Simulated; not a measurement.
**InRh: the effect of functional**

InRh:

```
In Rh
1.0
     3.17455    0.00000    0.00000
     0.00000    3.17455    0.00000
     0.00000    0.00000    3.17455
In Rh
1 1
Direct
  0.50000 0.50000 0.50000
  0.00000 0.00000 0.00000
```

The cell isn't the ideal one: volume scaled by 0.98.

Alike in all runs:

* Program: an electronic-structure code
* Task: single point
* Potentials or basis: all-electron LAPW, scalar-relativistic
* Cutoff: 267 eV (chosen from the basis error)
* Basis error allowed: 0.001 eV/atom
* k mesh: 8 × 8 × 8
* Occupations: fermi-dirac, width 0.05 eV
* Spin: no spin polarisation

```tsv
functional	pressure (GPa)
LDA	-2.4
PBEsol	?
r2SCAN	5.2
```

Question: What does the run with functional PBEsol give?

Answer: Pressure 2.5 GPa.

Runs at the PBE level aren't shown here.

Cost: 3 timed runs behind this (inputs of 2 atoms) needed 11 to 18 s of wall time each, on one thread of Intel Xeon at 2.7 GHz. The hosts were shared, so the times are rough. The program was a development build.
